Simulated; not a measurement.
**CrSiTe3 (R-3): equation of state**

An exercise on one series of results from a longer session: the logs are not shown, and one member is left open.

Computed with an electronic-structure code (DFT PBE, scalar-relativistic, plane waves, PAW, unless a step's input says otherwise).

The runs add the D3(BJ) dispersion term to the functional named. Spin polarisation is switched off on purpose; where the compound carries moments, volume, stiffness and gap are then not the real material's.

## The structure to begin with

It takes space group R-3 (No. 148, trigonal). The conventional cell has a = 6.663 Å, b = 6.663 Å, c = 18.971 Å, α = 90.00°, β = 90.00°, γ = 120.00°. Cr (site symmetry 3) has 6 Te at 2.68 to 2.70 Å as nearest neighbours. Si (site symmetry 3) has 1 Si at 2.28 Å and 3 Te at 2.50 Å as nearest neighbours. Around Te (site symmetry 1) lie 1 Si at 2.50 Å and 2 Cr at 2.68 to 2.70 Å.

Structure file:

```
CELL_PARAMETERS angstrom
3.33129 1.92332 6.32351
-3.33129 1.92332 6.32351
0.00000 -3.84664 6.32351
ATOMIC_POSITIONS crystal
Cr 0.66507 0.66507 0.66507
Cr 0.33493 0.33493 0.33493
Si 0.06001 0.06001 0.06001
Si 0.93999 0.93999 0.93999
Te 0.72066 0.08532 0.45573
Te 0.45573 0.72066 0.08532
Te 0.08532 0.45573 0.72066
Te 0.91468 0.54427 0.27934
Te 0.54427 0.27934 0.91468
Te 0.27934 0.91468 0.54427
```

This cell comes from an earlier session at PBE: 24.309 Å³/atom at 0.02 GPa, on a 6×6×6 mesh.

Volume factors to run: 0.980, 1.020, 0.960, 1.040.

The first run:

Contents of input.yaml:

```yaml
crystal:
  lattice:
    - [3.308930292, 1.9104117948, 6.2810701782]
    - [-3.308930292, 1.9104117948, 6.2810701782]
    - [0.0, -3.8208235896, 6.2810701782]
  atoms:
    - { symbol: Cr, position: [0.6650741135, 0.6650741135, 0.6650741135] }
    - { symbol: Cr, position: [0.3349258865, 0.3349258865, 0.3349258865] }
    - { symbol: Si, position: [0.0600093885, 0.0600093885, 0.0600093885] }
    - { symbol: Si, position: [0.9399906115, 0.9399906115, 0.9399906115] }
    - { symbol: Te, position: [0.7206563274, 0.0853196875, 0.4557289962] }
    - { symbol: Te, position: [0.4557289962, 0.7206563274, 0.0853196875] }
    - { symbol: Te, position: [0.0853196875, 0.4557289962, 0.7206563274] }
    - { symbol: Te, position: [0.9146803125, 0.5442710038, 0.2793436726] }
    - { symbol: Te, position: [0.5442710038, 0.2793436726, 0.9146803125] }
    - { symbol: Te, position: [0.2793436726, 0.9146803125, 0.5442710038] }
basis:
  ecutwfc: 420
  ecutrho_ratio: 4
kpoints:
  mp_grid: { grid: [6, 6, 6] }
hamiltonian:
  xc: pbe
  dispersion: d3bj
scf:
  occupations: { method: gaussian, width: 0.05 }
output:
  forces: true
  stress: true
  eigenvalues: true
relax:
  f_tol: 0.01
  max_steps: 40
  cell: { stress_tol: 0.1, fix: [volume] }
```

The run is started by

```sh
> dft run input.yaml --threads 4 --pin off --max-ram 10240MiB --backend cpu --events-out ev --progress --plain --runs-dir out
```

Among the steps run: Scaling the volume by 0.980; At 1.020 of the relaxed volume; At 0.960 of the relaxed volume; Volume × 1.040.

One table of the session follows, with a row left open; its other results are not shown here.

It belongs to the step «Energy and pressure against volume». 

```
volume (Å³/atom)  energy (meV/atom)  pressure (GPa)
          23.337               5.42            1.89
          23.823               1.30            0.86
          24.309               0.00            0.02
          24.796                  ?               ?
          25.282               3.65           -1.13
```

**Question.** Estimate the row for volume (Å³/atom) = 24.796.

Worked estimate for «energy (meV/atom)». A straight line through the neighbours (24.309, 0.00) and (25.282, 3.65) gives 0.00 + (3.65 − 0.00) × (24.796 − 24.309) / (25.282 − 24.309) = 1.83; a parabola fitted to 3 rows on both sides gives 0.78.

**Answer.** energy (meV/atom): 0.97; pressure (GPa): -0.67. In «energy (meV/atom)» the line misses by +0.86 and the parabola by -0.19.

Time and hardware: 5 of the runs behind this (inputs of 10 atoms) took 69 to 88 s of wall time each (median 81 s), on 4 threads of Arm Neoverse V2. The hosts were shared, so the times are rough. The program was a development build.
